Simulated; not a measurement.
# Trial inputs on Hg

All trials start from this input:

```yaml
crystal:
  lattice:
    - [0.0, 2.3919113801, 2.3919113801]
    - [2.3919113801, 0.0, 2.3919113801]
    - [2.3919113801, 2.3919113801, 0.0]
  atoms:
    - { symbol: Hg, position: [0.0, 0.0, 0.0] }
basis:
  ecutwfc: 420
kpoints:
  mp_grid: { grid: [8, 8, 8] }
hamiltonian:
  xc: pbe
scf:
  occupations: { method: gaussian, width: 0.1 }
output:
  forces: true
  stress: true
  eigenvalues: true
```

Command:

```bash
dft run input.yaml --threads 1 --pin off --max-ram 1331MiB --backend cpu --events-out ev --progress --plain --runs-dir out
```

The run converges in 6 SCF iterations on 29 irreducible k-points: pressure 1.78 GPa, no gap.

The inputs are trials, many of them unsound on purpose. Their numbers show the effect of the settings and aren't properties of the material. Each trial's input is given as a difference from the reference's; energies are extrapolated to zero smearing where there is one, and pressure is positive in compression. Charged cells sit in a uniform background, and their pressures hang on that convention.

Trial 1:

```diff
 kpoints:
-  mp_grid: { grid: [8, 8, 8] }
+  mp_grid: { grid: [1, 1, 1] }
```

The run converges in 6 SCF iterations on 1 irreducible k-point: energy 9.88 eV per atom below the reference, pressure -60.01 GPa, gap on the sampled k-points 19.12 eV (the reference is a metal, so it comes from the sampling or the changed settings).

Trial 2:

```diff
 kpoints:
-  mp_grid: { grid: [8, 8, 8] }
+  mp_grid: { grid: [2, 2, 2] }
 hamiltonian:
-  xc: pbe
+  xc: pw92
+  hubbard: { sites: [{ species: Hg, l: d, u: 4.0, j: 0.9 }] }
 scf:
+  n_extra_bands: 30
+  max_iter: 60
 output:
+  populations: true
```

The run converges in 11 SCF iterations on 3 irreducible k-points: pressure 2.05 GPa, no gap. It warns that the count of filled bands differs between k-points. Under a U the state reached may not be the lowest.

Trial 3:

```diff
 basis:
-  ecutwfc: 420
+  ecutwfc: "23 Ha"
 hamiltonian:
-  xc: pbe
+  xc: revpbe
 scf:
-  occupations: { method: gaussian, width: 0.1 }
+  occupations: { method: fermi_dirac }
+  n_extra_bands: 2
```

The run converges in 6 SCF iterations on 29 irreducible k-points: pressure 3.16 GPa, no gap.

Trial 4:

```diff
 basis:
-  ecutwfc: 420
+  ecutwfc: 370
 output:
+  bader: true
```

The run converges in 6 SCF iterations on 29 irreducible k-points: energy 1.10 meV per atom above the reference, pressure 1.78 GPa, no gap. It warns that the cutoff lies under the recommended one, 420 eV for these potentials.

Trial 5:

```diff
 kpoints:
-  mp_grid: { grid: [8, 8, 8] }
+  mp_grid: { grid: [6, 6, 6], shift: [0.5, 0.5, 0] }
 scf:
+  n_extra_bands: 5
+  max_iter: 73
+magnetization:
+  spin_polarized: true
+  initial_magnetization: 24
```

The program refuses the input:

```text
Error: inconsistent input (scf.n_extra_bands): n_bands = 15 cannot host the net starting moment |Σ_I m_I| = 24.0000 μB: with N_el = 20 the majority spin channel must hold (N_el + |M|)/2 = 22.0000 electrons at no more than one per band — at least 22 bands (15 bands cap the reachable moment at 2·n_bands − N_el = 10.0000 μB) …
```

Next try, with these keys changed back:

```diff
 scf:
-  n_extra_bands: 5
```

The run converges in 14 SCF iterations on 28 irreducible k-points: energy 6.30 meV per atom above the reference, pressure 0.20 GPa, no gap, cell moment 0.00 μB. It warns that the starting moments were lost; that the mesh lowers the symmetry.

Trial 6:

```diff
 kpoints:
-  mp_grid: { grid: [8, 8, 8] }
+  mp_grid: { grid: [2, 2, 2] }
 hamiltonian:
+  hubbard:
+    sites: [{ species: Hg, l: d, u_eff: 0.5 }]
+    projectors: ortho-atomic
+magnetization:
+  spin_polarized: true
```

The run converges in 12 SCF iterations on 3 irreducible k-points: pressure 6.93 GPa, no gap, cell moment 0.25 μB. It warns that the count of filled bands differs between k-points; that no starting moments were given.

Trial 7:

```diff
+total_charge: 1
 basis:
-  ecutwfc: 420
+  ecutwfc: "49 Ry"
 kpoints:
-  mp_grid: { grid: [8, 8, 8] }
+  mp_grid: { kspacing: 0.56 }
 scf:
+  mixing: { ndim: 3, preconditioner: local_kerker }
+  initial_density: { chi_scale: 0, normalization: atom }
+  max_iter: 80
+  convergence: { dr2_threshold: "1e-7 eV" }
```

The run converges in 8 SCF iterations on 10 irreducible k-points: pressure -9.00 GPa (with the neutralising background of the charged cell), no gap. It warns that the SCF threshold is loose for the stress.

Trial 8:

```diff
 hamiltonian:
-  xc: pbe
+  xc: pbesol
 scf:
-  occupations: { method: gaussian, width: 0.1 }
+  occupations: { method: fermi_dirac, width: "3000 K" }
+  n_extra_bands: 2
```

The run converges in 6 SCF iterations on 29 irreducible k-points: pressure -2.96 GPa, no gap.

Cost: 9 of the runs behind this took 0.63 to 5.9 s of wall time each (median 1.6 s), on one thread (processor not recorded). Among them: PBEsol single point, 1.3 s; PBE+U single point, 1.3 s; PBE single point (5 runs), 0.63 to 5.9 s each; revPBE single point, 2.3 s. Each time covers all that its run computed. The program was a development build.
